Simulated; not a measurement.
# BH6N: a single-point run

Aim: the field gradients at the nuclei of BH6N, from a sound single-point run.

Program: an electronic-structure code. Level of theory: DFT, PBE, plane-wave PAW, default files, scalar-relativistic. These are calculated values, not measurements.

## Step 1: The system as given

It takes space group P2_1 (No. 4, monoclinic). Conventional cell: a = 4.512 Å, b = 5.503 Å, c = 4.701 Å, α = 90.00°, β = 92.14°, γ = 90.00°. Around B (site symmetry 1) lie 3 H at 1.22 Å. H (site symmetry 1) is surrounded by 1 N at 1.03 Å. Around H (site symmetry 1) lie 1 B at 1.22 Å. N (site symmetry 1) has 3 H at 1.03 Å as nearest neighbours.

Structure file:

```xyz
16
Lattice="4.5118 0.0000 0.0000 0.0000 5.5033 0.0000 -0.1757 0.0000 4.6981" Properties=species:S:1:pos:R:3 pbc="T T T"
B     3.7801    0.6714    0.7519
B     0.5559    3.4230    3.9463
H     3.3624    2.0111    2.4804
H     0.9737    4.7628    2.2177
H     2.1030    1.9564    1.4041
H     2.2331    4.7080    3.2940
H     3.4534    2.8174    1.0528
H     0.8827    0.0657    3.6453
H     3.3404    0.7402    4.2641
H     0.9956    3.4918    0.4340
H     0.4740    0.7157    0.8978
H     3.8621    3.4674    3.8004
H     3.3179    5.1545    1.2343
H     1.0181    2.4028    3.4638
N     3.1316    1.9389    1.4774
N     1.2044    4.6906    3.2207
```

## Step 2: The run

input.yaml

```yaml
crystal:
  lattice:
    - [4.511786, 0.0, 0.0]
    - [0.0, 5.503327, 0.0]
    - [-0.175718, 0.0, 4.698122]
  atoms:
    - { symbol: B, position: [0.844066, 0.121996, 0.160034] }
    - { symbol: B, position: [0.155934, 0.621996, 0.839966] }
    - { symbol: H, position: [0.765808, 0.365439, 0.527956] }
    - { symbol: H, position: [0.234192, 0.865439, 0.472044] }
    - { symbol: H, position: [0.477742, 0.355489, 0.298868] }
    - { symbol: H, position: [0.522258, 0.855489, 0.701132] }
    - { symbol: H, position: [0.774135, 0.511937, 0.224089] }
    - { symbol: H, position: [0.225865, 0.011937, 0.775911] }
    - { symbol: H, position: [0.775731, 0.134492, 0.90762] }
    - { symbol: H, position: [0.224269, 0.634492, 0.09238] }
    - { symbol: H, position: [0.112498, 0.130054, 0.19109] }
    - { symbol: H, position: [0.887502, 0.630054, 0.80891] }
    - { symbol: H, position: [0.745623, 0.936612, 0.262727] }
    - { symbol: H, position: [0.254377, 0.436612, 0.737273] }
    - { symbol: "N", position: [0.706349, 0.352321, 0.314474] }
    - { symbol: "N", position: [0.293651, 0.852321, 0.685526] }
kpoints:
  mp_grid: { grid: [7, 6, 7] }
scf:
  occupations: { method: fermi_dirac, width: 0.05 }
  convergence: { dr2_threshold: 0.0 }
  max_iter: 60
hamiltonian:
  xc: pbe
  pseudopotentials: { kind: paw }
output:
  forces: true
  stress: true
  populations: true
  efg:
    quadrupole_moments_barn: { B: 0.04059, H: 0.00285783, "N": 0.02044 }
    contact_densities: true
```

Started as:

```sh
> dft run input.yaml --threads 1 --pin off --max-ram 2560MiB --backend cpu --events-out ev --progress --plain --runs-dir out
```

Log:

```text
Error: invalid value for `scf.convergence.dr2_threshold`: must be finite and > 0; got 0 eV
```

Wall time 0.04 s (1 thread of AMD EPYC 7R43 (Zen 3), shared host); peak memory 0.05 GiB.

## Step 3: Reading the log

Nothing was computed: the input was turned down at the start. It says: «invalid value for `scf.convergence.dr2_threshold`: must be finite and > 0; got 0 eV»

Look at the input: scf.convergence.dr2_threshold is 0.0. The number typed is not permitted for that setting.

What to do: delete scf.convergence.dr2_threshold (the default then holds).

## Step 4: The mended run

Other changes include scf.max_iter.

input.yaml, as its differences from that of step 2:

```diff
@@ -26,4 +26,2 @@
   occupations: { method: fermi_dirac, width: 0.05 }
-  convergence: { dr2_threshold: 0.0 }
-  max_iter: 60
 hamiltonian:
```

Started as:

```sh
> dft run input.yaml --threads 1 --pin off --max-ram 2560MiB --backend cpu --events-out ev --progress --plain --runs-dir out
```

The main lines of its log:

```text
[...]
Basis set: ecut = 420 eV, 2283 PW (Γ), exchange–correlation on 64×80×64 points (8 copies of the dense FFT grid, shifted against one another)
[...]
k-points: 100 of 294 (time reversal used)
[...]
SCF iter   1: F=—  HF=-1274.563076 eV  |F-HF|=—  |Δ(HF+E_count)|=         —  Δρ=2.52e-3  dr2=4.77e-3  ethr=1.77e-3  ⟨swp⟩=6.3  Hψ=15593  notcnv=0  defer=156
preconditioner: auto → Resta (q_TF=auto, 2.151 Å⁻¹)  ε∞=2.2  [insulator: Δε(μ)=5.998 eV  Ē_g=16.323 eV  σ=0.050 eV  W_gap=1.00  n_scr=18 (ndim 8)  ℏωp=18.2 eV  f_vac=0.000  D(μ)=0.00/eV (n_scr^D=0)  ε∞_Penn≈2.2]
SCF iter   2: F=—  HF=-1274.563503 eV  |F-HF|=—  |Δ(HF+E_count)|=   4.26e-4  Δρ=1.15e-3  dr2=8.88e-4  ethr=1.70e-5  ⟨swp⟩=2.0  Hψ=4439  notcnv=0  defer=424
[...]
SCF iter   5: F=—  HF=-1274.563263 eV  |F-HF|=—  |Δ(HF+E_count)|=   3.56e-6  Δρ=2.08e-5  dr2=4.53e-7  ethr=1.89e-8  ⟨swp⟩=2.2  Hψ=3392  notcnv=0  defer=424
SCF iter   6: F=-1274.563263 eV  HF=-1274.563263 eV  |F-HF|=2.68e-8  |Δ(HF+E_count)|=   3.50e-7  Δρ=4.10e-6  dr2=1.32e-8  ethr=3.57e-10  ⟨swp⟩=10.9  Hψ=17667  notcnv=0
[...]
SCF converged after 6 iterations
Free energy (F): -1274.563263 eV
[...]
E sigma→0 (E₀):  -1274.563263 eV
Fermi energy:    1.611103 eV
[...]
  P = ⅓ Tr σ = 1.1327 GPa (11.327 kbar)
[...]
```

Run time: 46 s. Hardware: 1 thread of AMD EPYC 7R43 (Zen 3), shared host; peak memory 0.66 GiB.

The printed gradients, by site:

```tsv
site	atoms	first shell	V_zz (10²¹ V/m²)	η	C_Q (MHz)
B	1, 2	3 H at 1.22 Å, 1 N at 1.60 Å	1.58	0.06	1.55 (¹¹B)
H3	3, 4	1 N at 1.03 Å	3.10	0.02	0.214 (²H)
H5	5, 6	1 N at 1.03 Å	3.15	0.02	0.218 (²H)
H7	7, 8	1 N at 1.03 Å	3.21	0.03	0.222 (²H)
H9	9, 10	1 B at 1.22 Å; also 1 N at 2.29 Å	1.87	0.06	0.129 (²H)
H11	11, 12	1 B at 1.22 Å; also 1 N at 2.30 Å	1.87	0.06	0.129 (²H)
H13	13, 14	1 B at 1.22 Å; also 1 N at 2.31 Å	1.84	0.07	0.127 (²H)
N	15, 16	3 H at 1.03 Å, 1 B at 1.60 Å	-2.64	0.07	-1.31 (¹⁴N)
```

C_Q = eQV_zz/h, which is 24.18 MHz for Q = 1 b and V_zz = 10²¹ V/m²; η = (V_xx − V_yy)/V_zz. Nuclear quadrupole moments: year-2017 set (Pyykkö).

## Step 5: Summary of results

| quantity | value |
| --- | --- |
| first try | refused |
| cause | value out of range |
| second try | converged, 6 SCF cycles |
| energy (zero set by the potentials) | -1274.5633 eV |
| pressure | 1.13 GPa |
| gap on the mesh | 6.02 eV |
| largest force | 0.172 eV/Å |
| largest V_zz in size | 3.21 × 10²¹ V/m² at H7 |

In words: With the input mended the run converges in 6 SCF cycles. The largest force in the second run is 0.172 eV/Å, so the atoms are not at their relaxed places.

The gaps are Kohn-Sham values of a semilocal functional, not quasiparticle or optical gaps. Such gaps usually fall short of the measured ones.
